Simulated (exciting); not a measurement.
# BeB2 (P6/mmm) in exciting: reference runs

Aim: a first look at BeB2 with PBEsol, on the cell as given.

All numbers are computed with exciting sodium; they aren't measurements. Logs are shortened: lines on timing, memory, paths and dates and some standing lists are left out, and cuts for length are marked.

**1. Starting point**

It takes space group P6/mmm (No. 191, hexagonal). Conventional cell: a = 2.930 Å, b = 2.930 Å, c = 2.877 Å, α = 90.00°, β = 90.00°, γ = 120.00°. B (site symmetry -6m2) is surrounded by 3 B at 1.69 Å. Around Be (site symmetry 6/mmm) lie 12 B at 2.22 Å.

The cell comes from a database or a generator and needn't be the stable form of this composition.

**2. Single point, PBEsol**

Contents of input.xml:

```xml
<input>
  <title>BeB2</title>
  <structure speciespath="./" tshift="false">
    <crystal scale="1">
      <basevect>5.536312576841 0.000000000000 0.000000000000</basevect>
      <basevect>-2.768156288326 4.794587334875 0.000000000000</basevect>
      <basevect>0.000000000000 0.000000000000 5.437375118800</basevect>
    </crystal>
    <species speciesfile="B.xml" rmt="1.45">
      <atom coord="0.666666666700 0.333333333300 0.500000000000"/>
      <atom coord="0.333333333300 0.666666666700 0.500000000000"/>
    </species>
    <species speciesfile="Be.xml" rmt="1.45">
      <atom coord="0.000000000000 0.000000000000 0.000000000000"/>
    </species>
  </structure>
  <groundstate do="fromscratch" ngridk="10 10 9" rgkmax="7" gmaxvr="14" lmaxapw="10" lmaxmat="10" lmaxvr="8" xctype="GGA_PBE_SOL" stype="Fermi Dirac" swidth="0.00183747" nempty="12" ValenceRelativity="iora*" epsengy="1e-05" epspot="1e-05" maxscl="60" tforce="true" outputlevel="normal"/>
  <properties>
    <chargedensityplot>
      <plot3d>
        <box grid="15 15 15">
          <origin coord="0 0 0"/>
          <point coord="1 0 0"/>
          <point coord="0 1 0"/>
          <point coord="0 0 1"/>
        </box>
      </plot3d>
    </chargedensityplot>
    <elfplot>
      <plot3d>
        <box grid="15 15 15">
          <origin coord="0 0 0"/>
          <point coord="1 0 0"/>
          <point coord="0 1 0"/>
          <point coord="0 0 1"/>
        </box>
      </plot3d>
    </elfplot>
    <exccplot>
      <plot3d>
        <box grid="15 15 15">
          <origin coord="0 0 0"/>
          <point coord="1 0 0"/>
          <point coord="0 1 0"/>
          <point coord="0 0 1"/>
        </box>
      </plot3d>
    </exccplot>
  </properties>
</input>
```

Potentials or basis: all-electron LAPW+lo, shipped species files, valence relativity iora*.

The run is started by

```sh
$ OMP_NUM_THREADS=1 exciting_smp
```

INFO.OUT:

```text
================================================================================
EXCITING SODIUM started
[... 10 lines left out ...]

 Lattice vectors (cartesian) :
      5.5363125768      0.0000000000      0.0000000000
     -2.7681562883      4.7945873349      0.0000000000
      0.0000000000      0.0000000000      5.4373751188

 Reciprocal lattice vectors (cartesian) :
      1.1349043646      0.6552373404     -0.0000000000
      0.0000000000      1.3104746808      0.0000000000
      0.0000000000     -0.0000000000      1.1555548716

 Unit cell volume                           :     144.3315021221
 Brillouin zone volume                      :       1.7186145075

 Species :    1 (B)
     parameters loaded from                 :    B.xml
     name                                   :    boron
     nuclear charge                         :      -5.00000000
     electronic charge                      :       5.00000000
     atomic mass                            :   19707.24741000
     muffin-tin radius                      :       1.45000000
     # of radial points in muffin-tin       :     250

     atomic positions (lattice) :
       1 :   0.66666667  0.33333333  0.50000000
       2 :   0.33333333  0.66666667  0.50000000

 Species :    2 (Be)
     parameters loaded from                 :    Be.xml
     name                                   :    beryllium
     nuclear charge                         :      -4.00000000
     electronic charge                      :       4.00000000
     atomic mass                            :   16428.20279000
     muffin-tin radius                      :       1.45000000
     # of radial points in muffin-tin       :     250

     atomic positions (lattice) :
       1 :   0.00000000  0.00000000  0.00000000

 Total number of atoms per unit cell        :       3

 Spin treatment                             :    spin-unpolarised

 Number of Bravais lattice symmetries       :      24
 Number of crystal symmetries               :      24

 k-point grid                               :      10   10    9
 Total number of k-points                   :      70
 k-point set is reduced with crystal symmetries

 R^MT_min * |G+k|_max (rgkmax)              :       7.00000000
 Species with R^MT_min                      :       1 (B)
 Maximum |G+k| for APW functions            :       4.82758621
 Maximum |G| for potential and density      :      14.00000000

 G-vector grid sizes                        :      25    25    25
 Total number of G-vectors                  :    6733

 Maximum angular momentum used for
     APW functions                          :      10
     computing H and O matrix elements      :      10
     potential and density                  :       8
     inner part of muffin-tin               :       2

 Total nuclear charge                       :     -14.00000000
 Total electronic charge                    :      14.00000000
 Total core charge                          :       6.00000000
 Total valence charge                       :       8.00000000

 Number of empty states                     :      12
 Total number of valence states             :      17

 Maximum Hamiltonian size                   :     299
 Maximum number of plane-waves              :     290
 Total number of local-orbitals             :       9

 Exchange-correlation type                  :      22
     PBEsol, Phys. Rev. Lett. 100, 136406 (2008)
     Generalised gradient approximation (GGA)

[... 20 lines left out ...]
+ SCF iteration number :    1                                                  +
++++++++++++++++++++++++++++++++++++++++++++++++++++++++++++++++++++++++++++++++
 Total energy                               :       -64.91980704
 _______________________________________________________________
 Fermi energy                               :         0.29961580
 Kinetic energy                             :        63.21203834
 Coulomb energy                             :      -117.33362723
 Exchange energy                            :       -10.25038091
 Correlation energy                         :        -0.54783724
[... 520 lines left out ...]
 RMS change in effective potential (target) :  0.911176E-05  ( 0.100000E-04)
 Absolute change in total energy   (target) :  0.166038E-05  ( 0.100000E-04)
 Charge distance                   (target) :  0.101802E-06  ( 0.100000E-04)
 Abs. change in max-nonIBS-force   (target) :   0.00000      ( 0.500000E-04)

++++++++++++++++++++++++++++++++++++++++++++++++++++++++++++++++++++++++++++++++
| Convergency criteria checked for the last 2 iterations                       +
| Convergence targets achieved. Performing final SCF iteration                 +
++++++++++++++++++++++++++++++++++++++++++++++++++++++++++++++++++++++++++++++++
 Total energy                               :       -64.12986116
 _______________________________________________________________
 Fermi energy                               :         0.31706843
 Kinetic energy                             :        63.70365652
 Coulomb energy                             :      -117.10047845
 Exchange energy                            :       -10.18020026
 Correlation energy                         :        -0.55283898

 DOS at Fermi energy (states/Ha/cell)       :        18.51145141

 Electron charges :
     core                                   :         6.00000000
     core leakage                           :         0.00852680
     valence                                :         8.00000000
     interstitial                           :         5.08682718
     charge in muffin-tin spheres :
                  atom     1     B          :         3.28346064
                  atom     2     B          :         3.28346064
                  atom     3    Be          :         2.34625155
     total charge in muffin-tins            :         8.91317282
     total charge                           :        14.00000000

++++++++++++++++++++++++++++++++++++++++++++++++++++++++++++++++++++++++++++++++
+ Self-consistent loop stopped                                                 +
++++++++++++++++++++++++++++++++++++++++++++++++++++++++++++++++++++++++++++++++
 STATE.OUT is written

--------------------------------------------------------------------------------
- Writing atomic positions and forces                                          -
--------------------------------------------------------------------------------

 Atomic positions (lattice) :
 atom     1   B  :     0.66666667    0.33333333    0.50000000
 atom     2   B  :     0.33333333    0.66666667    0.50000000
 atom     3  Be  :     0.00000000    0.00000000    0.00000000

 Total atomic forces including IBS (cartesian) :
 atom     1   B  :     0.00000000    0.00000000    0.00000000
 atom     2   B  :     0.00000000    0.00000000    0.00000000
 atom     3  Be  :    -0.00000000    0.00000000    0.00000000

 Atomic force components including IBS (cartesian) :
 atom     1   B  :    -0.00000000   -0.00000000   -0.00000000   HF force
                 :     0.00000000    0.00000000    0.00000000   core correction
                 :     0.00000000    0.00000000    0.00000000   IBS correction
 atom     2   B  :     0.00000000    0.00000000   -0.00000000   HF force
                 :    -0.00000000   -0.00000000    0.00000000   core correction
                 :    -0.00000000   -0.00000000    0.00000000   IBS correction
 atom     3  Be  :    -0.00000000   -0.00000000    0.00000000   HF force
                 :     0.00000000   -0.00000000    0.00000000   core correction
                 :     0.00000000   -0.00000000    0.00000000   IBS correction

********************************************************************************
[... 7 lines left out ...]
| EXCITING SODIUM stopped                                                      =
================================================================================
```

WARNINGS.OUT:

```text
Inversion symmetry is present. Consider using input%groundstate%solver%type = "inversionsymmetry"
```

It took 3.9 min on 1 thread of Arm Neoverse V1, shared host; peak memory 0.14 GiB.

What came out:

| Property | Result |
| --- | --- |
| Free energy | -1745.0678 eV |
| Band gap on the k mesh | none (metal or under the smearing width) |
| All electrons inside the program's atomic spheres | B 3.28; Be 2.35 (radii B 1.45, Be 1.45 bohr) |

Caveat: the log's total energy holds no entropy term; the free energy is that total less TS from the occupations.
